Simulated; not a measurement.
Crystal: Pt.

```
Pt
1.0
     0.00000    1.96090    1.96090
     1.96090    0.00000    1.96090
     1.96090    1.96090    0.00000
Pt
1
Direct
  0.00000 0.00000 0.00000
```

Base run:

| Item | Value |
| --- | --- |
| Program | unnamed code |
| Functional | PBE |
| Potentials or basis | all-electron LAPW, scalar-relativistic |
| Cutoff | 270 eV (chosen from the basis error) |
| Basis error allowed | 0.001 eV/atom |
| k mesh | 12 × 12 × 12 |
| Occupations | fermi-dirac, width 0.05 eV |
| Spin | no spin polarisation |

Its results: pressure 10.2 GPa.

Task: After a change of settings the same cell gave: pressure -6.0 GPa. Which change was it?
A. functional from PBE to LDA
B. functional from PBE to PBEsol
C. functional from PBE to r2SCAN

Result: A.

LDA binds more tightly than PBE, so the same cell stands under less pressure.

Wall time of the runs: LDA band structure, 12 s; PBE band structure, 12 s; PBEsol band structure, 12 s; r2SCAN band structure, 16 s. They ran on one thread of Arm Neoverse V1. This isn't a like-for-like benchmark. The hosts were shared, and the program was a development build.
